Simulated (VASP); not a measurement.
# MoSe₂: on-the-fly training of a machine-learned force field

MoSe₂, P6_3/mmc (no. 194), 24 atoms in the cell. PBE with D3(BJ), machine-learned force field (on-the-fly training); PAW potentials Mo, Se (PBE set).

Atoms in the training cell: 24; Temperature the field is meant for (K): 700; Ensemble of the training: NVT, Langevin, temperature ramp.

## Input

INCAR:
```
SYSTEM = MoSe2
ALGO = Normal
EDIFF = 1E-6
ENCUT = 300
GGA = PE
IBRION = 0
ISIF = 2
ISMEAR = 0
ISYM = 0
IVDW = 12
KPAR = 4
LANGEVIN_GAMMA = 10 10
LASPH = .TRUE.
LCHARG = .FALSE.
LREAL = Auto
LWAVE = .FALSE.
MDALGO = 3
ML_LMLFF = .TRUE.
ML_MB = 1200
ML_MCONF = 600
ML_MODE = train
NCORE = 2
NELM = 80
NELMIN = 4
NSW = 3000
NWRITE = 0
POTIM = 3
PREC = Normal
RANDOM_SEED = 184009 0 0
SIGMA = 0.05
TEBEG = 350
TEEND = 910
```

KPOINTS:
```
k-points
0
Gamma
  2 2 1
```

POSCAR:
```
MoSe2
1.0
    6.576000000000      0.000000000000      0.000000000000
   -3.288000000000      5.694983055200      0.000000000000
    0.000000000000      0.000000000000     12.900000000000
Mo Se
8 16
Direct
    0.319039989897      0.152713764727      0.748844829665
    0.343153972172      0.678635585785      0.750510262322
    0.824156869258      0.158398543435      0.753482538469
    0.849686126814      0.669540446275      0.744263587609
    0.166351942570      0.350190476680      0.250943639258
    0.150421622240      0.832451544624      0.244589646635
    0.658354272653      0.328191904688      0.246682263388
    0.671383416303      0.832668685437      0.247258459265
    0.341442411972      0.175409680923      0.367358030831
    0.325824529783      0.656333915687      0.374194626861
    0.821677556555      0.166884652085      0.374823787251
    0.825036267599      0.655626143793      0.373157254277
    0.149570325029      0.319055411239      0.876045515035
    0.162709739877      0.845663091859      0.878332965841
    0.649871931149      0.336200371283      0.869875736616
    0.667198127940      0.833793022035      0.865751489357
    0.329856116546      0.163971767996      0.129474421078
    0.326441562236      0.674442372593      0.119888498777
    0.825883166404      0.157811786855      0.131738285065
    0.851327626319      0.692286400453      0.127985657577
    0.178804998887      0.342190422541      0.622178550996
    0.173141291871      0.847560475204      0.623155577836
    0.668277489334      0.333109731747      0.627833565083
    0.662534596167      0.831728111083      0.626127355482
```

Commands:
```
cat potpaw_PBE.64/Mo/POTCAR potpaw_PBE.64/Se/POTCAR > POTCAR
# POSCAR: the crystal's sites, moved at random by about 0.06 A along each axis
mpirun -np 8 vasp_std > vasp.out
cp ML_ABN ../ML_AB.train
```

## Result

- MD steps with a DFT calculation: 100
- MD steps: 3000
- Force error on the training data while learning (meV/Å): 20.5
- Energy error on the training data while learning (meV/atom): 0.227
- Last threshold of the force error (eV/Å): 0.0131

Errors on the training data as learning went on:

| MD step | Energy (meV/atom) | Forces (meV/Å) | Stress (kbar) |
|---|---|---|---|
| 1 | 0.158 | 82.4 | 69.56 |
| 3 | 0.126 | 56.7 | 0.14 |
| 5 | 0.047 | 27.2 | 0.16 |
| 7 | 0.028 | 20.4 | 0.23 |
| 9 | 0.084 | 18.4 | 0.19 |
| 11 | 0.209 | 17.0 | 0.24 |
| 18 | 0.198 | 17.1 | 0.29 |
| 127 | 0.141 | 15.0 | 0.34 |
| 784 | 0.143 | 15.4 | 0.42 |
| 946 | 0.156 | 16.8 | 0.36 |
| 1422 | 0.199 | 18.3 | 0.35 |
| 1942 | 0.221 | 19.2 | 0.38 |
| 2206 | 0.191 | 19.3 | 0.41 |
| 2369 | 0.196 | 19.6 | 0.43 |
| 2753 | 0.212 | 20.1 | 0.42 |
| 3000 | 0.227 | 20.5 | 0.42 |

DFT calculations in each fifth of the run: 25, 20, 16, 21, 18.

ML_LOGFILE:
```
ML_LOGFILE 0.2.5

* MEMORY INFORMATION ********************

Estimated memory consumption for ML force field generation (MB):

Persistent allocations for force field  :    178.6
|
|-- CMAT for basis  :     26.2
|-- SINV for basis  :      6.6
|-- FMAT for basis  :    121.4
|-- DESC for basis  :      3.1
|-- DESC product matrix  :      3.3

Persistent allocations for ab initio data     :      1.3
|
|-- Ab initio data  :      1.3
|-- Ab initio data (new)  :      0.1

Temporary allocations for sparsification  :     62.4
|
|-- SVD matrices  :     62.3

Other temporary allocations  :     21.7
|
|-- Descriptors  :      5.2
|-- Regression  :     11.0
|-- Prediction  :      5.6

Total memory consumption  :    270.6

********************

* MACHINE LEARNING SETTINGS ********************

General settings
------------------------------------------------------------
Machine learning operation mode in strings (supertag)  :         train (I) ML_MODE
Machine learning operation mode  :             0     ML_ISTART
Machine learning force field type  :        kernel     ML_TYPE
Controls the verbosity of the output at each MD step when machine learning is used  :             1     ML_OUTPUT_MODE
[... 435 lines left out ...]

Program part                                         system clock (sec)       cpu time (sec)
---------------------------------------------------|--------------------|-------------------
Setup (file I/O, parameters,...)                   |              0.197 |              0.191
Descriptor and design matrix                       |              6.194 |              5.380
Sparsification of configurations                   |              1.045 |              0.893
Regression                                         |              1.644 |              1.392
Prediction                                         |             29.904 |             25.507
---------------------------------------------------|--------------------|-------------------
TOTAL                                              |             38.983 |             33.363

********************
```

Limits: These errors are on the data that the field was fitted to, not on fresh structures.

VASP 6.6.1 took 907 s on 8 cores (Intel Xeon 6975P-C (Granite Rapids)), a shared host.
